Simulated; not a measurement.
LaBr3 (P6_3/m) from LDA to hybrids

All numbers come from a PAW code. No magnetic order and no zero-point or thermal motion.

The cell is an 8-atom cell of LaBr3 (P6_3/m) from a materials database; cell and atoms were relaxed with r2SCAN. Space group P6_3/m (No. 176), hexagonal; a = 8.077 Å, c = 4.510 Å in the conventional setting, 31.85 Å³ an atom. La has 9 Br at 3.10–3.20 Å; Br has 3 La at 3.10–3.20 Å.

```cif
data_structure
_symmetry_space_group_name_H-M 'P6_3/m'
_symmetry_Int_Tables_number 176
_cell_length_a 8.0774
_cell_length_b 8.0774
_cell_length_c 4.5100
_cell_angle_alpha 90.000
_cell_angle_beta 90.000
_cell_angle_gamma 120.000
_cell_volume 254.83
loop_
_atom_site_label
_atom_site_type_symbol
_atom_site_symmetry_multiplicity
_atom_site_Wyckoff_symbol
_atom_site_fract_x
_atom_site_fract_y
_atom_site_fract_z
_atom_site_occupancy
La1 La 2 c 0.66667 0.33333 0.75000 1
Br1 Br 6 h 0.61204 0.69921 0.75000 1
```

Band edges at fixed r2SCAN geometry:
```json
{"level": "LDA", "k mesh": "6×6×6", "gap (eV)": "2.90", "kind": "indirect", "edges": "Γ → A", "least direct gap (eV)": "2.94"}
{"level": "PBE", "k mesh": "6×6×6", "gap (eV)": "3.00", "kind": "indirect", "edges": "Γ → A", "least direct gap (eV)": "3.05"}
{"level": "PBE+SOC", "k mesh": "6×6×6", "gap (eV)": "2.78", "kind": "indirect", "edges": "Γ → A", "least direct gap (eV)": "2.82"}
{"level": "r2SCAN", "k mesh": "6×6×6", "gap (eV)": "3.54", "kind": "indirect", "edges": "Γ → A", "least direct gap (eV)": "3.57"}
{"level": "HSE06", "k mesh": "3×3×4", "gap (eV)": "4.63", "kind": "direct", "edges": "Γ", "least direct gap (eV)": "4.63"}
{"level": "DDH-PBE0", "k mesh": "3×3×4", "gap (eV)": "5.17", "kind": "direct", "edges": "Γ", "least direct gap (eV)": "5.17"}
{"level": "PBE0", "k mesh": "3×3×4", "gap (eV)": "5.36", "kind": "direct", "edges": "Γ", "least direct gap (eV)": "5.36"}
{"level": "LC-ωPBE", "k mesh": "3×3×4 alone", "gap (eV)": "9.71", "kind": "direct", "edges": "Γ", "least direct gap (eV)": "9.71"}
```
PBE: smearing of 0.02 eV; the others have fixed occupations.
Wave cutoffs: 420 eV, 500 eV (r2SCAN).
A mesh marked alone had no extra points solved.

HSE06 gives a direct gap of 4.63 eV at Γ. Spin-orbit coupling changes the PBE gap by -0.22 eV, to 2.78 eV.

r2SCAN covers 33 % of the step from PBE to HSE06. Spin-orbit coupling moves the least or the direct gap by up to 0.24 eV, so it has to be included where a tenth of an eV counts. Direct and least gap lie within 0.04 eV at some levels, so the kind of gap isn't settled.

PBE (ground state on 6×6×6): ε∞: 4.29 along x and y, 4.75 along z. Born charges, averaged over directions: La +4.03, Br -1.34 e.

On the PBEsol cell (a = 7.926 Å, c = 4.447 Å), with PBEsol: All optical modes at Γ are real, from 73 to 156 cm⁻¹ without the longitudinal term; this says nothing of other wave vectors. With the long-range field the highest mode reaches 187 cm⁻¹. ε∞: 4.50 along x and y, 4.95 along z. With the ions relaxed, ε⁰ is 8.8 along x and y, 11.4 along z. Born charges, averaged over directions: La +3.99, Br -1.33 e.

Only the levels marked +SOC include spin-orbit coupling.

The meshes of the hybrids are coarse, so their gaps aren't converged to the digits shown.

Timing: 13 timed runs behind this took 10 s to 8.9 min of wall time each (median 48 s), on 2 threads of AMD EPYC 7R13 (Zen 3), plus one NVIDIA H100 GPU for 5 of the runs. Among them: LDA single point (8 atoms), 10 s on 2 threads; r2SCAN single point (8 atoms), 21 s on 2 threads; PBE relaxation (8 atoms), 45 s on 2 threads; HSE06 single point (8 atoms), 48 s on one NVIDIA H100 GPU, with 2 threads; LC-wPBE single point (8 atoms), 68 s on one NVIDIA H100 GPU, with 2 threads; PBEsol phonon run, 8.9 min on 2 threads. Launch command of the longest: `dft run input.yaml --threads 2 --pin off --max-ram 29491MiB --backend cpu --events-out ev --progress --plain --runs-dir out`. This isn't a like-for-like benchmark. The hosts were shared, so the times are rough. The program was a development build.
